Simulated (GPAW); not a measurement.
# YHg in GPAW: convergence with plane-wave cutoff (eV)

The system is YHg.

```
Hg Y
1.0
     3.68000    0.00000    0.00000
     0.00000    3.68000    0.00000
     0.00000    0.00000    3.68000
Hg Y
1 1
Cartesian
  0.0000 0.0000 0.0000
  1.8400 1.8400 1.8400
```

| Quantity | Value |
| --- | --- |
| Program | GPAW 26.7.0 |
| Task | convergence study |
| Functional | r2SCAN |
| Potentials or basis | GPAW PAW data sets (gpaw-data 1.2.1) |
| Cutoff | 200 eV |
| Basis | pw |
| k mesh | 7 × 7 × 7 |
| Occupations | fermi-dirac, width 0.05 eV |
| Spin | no spin polarisation |

These are the settings of the first run; the series varies plane-wave cutoff (eV), with any setting tied to it.

Hardware: 1 thread of Arm Neoverse V2 (shared host).

Problem. The values tried are 200, 250, 300, 350, 400, 500, 600, 800, 1000, loosest first. From which on does the energy stay within 1 meV/atom of the tightest run that finished?

Solution. From 800 on.

| plane-wave cutoff (eV) | energy less the tightest run, at zero smearing (meV/atom) | pressure (GPa) | SCF cycles | CPU time (s) | peak memory (GiB) |
| --- | --- | --- | --- | --- | --- |
| 200 | 1184.05 | -3.93 | 12 | 11 | 0.33 |
| 250 | 794.22 | -8.30 | 12 | 12 | 0.33 |
| 300 | 379.00 | -6.87 | 13 | 14 | 0.33 |
| 350 | 142.98 | -2.65 | 13 | 14 | 0.33 |
| 400 | 49.06 | 0.15 | 13 | 26 | 0.34 |
| 500 | 8.46 | 1.74 | 13 | 24 | 0.35 |
| 600 | 2.81 | 1.89 | 13 | 42 | 0.36 |
| 800 | 0.27 | 1.95 | 13 | 49 | 0.38 |
| 1000 | 0.00 | 1.96 | 13 | 77 | 0.4 |

Against the tightest run, the pressure stays within 0.1 GPa from 600 on. The tightest run that finished is the yardstick and may itself not be fully converged.

Caveat, for the tightest run too: the PAW data sets were made with another functional, which shifts forces and pressure a little. Spin-orbit coupling is left out, which matters for the levels of Hg.
